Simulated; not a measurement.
Input and command of a calculation (plane waves; scalar-relativistic PAW potentials unless the input names others):

```yaml
crystal:
  lattice:
    - [-4.1732839977, 4.1732839977, 3.107906952]
    - [4.1732839977, -4.1732839977, 3.107906952]
    - [4.1732839977, 4.1732839977, -3.107906952]
  atoms:
    - { symbol: Bi, position: [0.375, 0.6250400204, 0.7500400204] }
    - { symbol: Bi, position: [0.875, 0.6249599796, 0.2499599796] }
    - { symbol: Bi, position: [0.3749599796, 0.125, 0.7499599796] }
    - { symbol: Bi, position: [0.3750400204, 0.625, 0.2500400204] }
    - { symbol: Te, position: [0.0, 0.0, 0.0] }
    - { symbol: Te, position: [0.75, 0.25, 0.5] }
basis:
  ecutwfc: 420
kpoints:
  mp_grid: { grid: [8, 8, 8], kspacing: 0.3 }
hamiltonian:
  xc: pbe
scf:
  occupations: { method: gaussian, width: 0.1 }
  max_iter: 75
output:
  forces: true
  eigenvalues: true
  stress: true
```

```bash
dft run input.yaml --threads 1 --pin off --max-ram 2560MiB --backend cpu --events-out ev --progress --plain --runs-dir out
```

Problem. What will the program do with this input?

Solution. The program refuses it, because of a mesh typed together with a spacing (kpoints.mp_grid.kspacing: not typed → 0.3). Without that key it is accepted.

Abridged log:
```
Error: invalid value for `kpoints.mp_grid.kspacing`: mutually exclusive with `grid` — set one or the other
```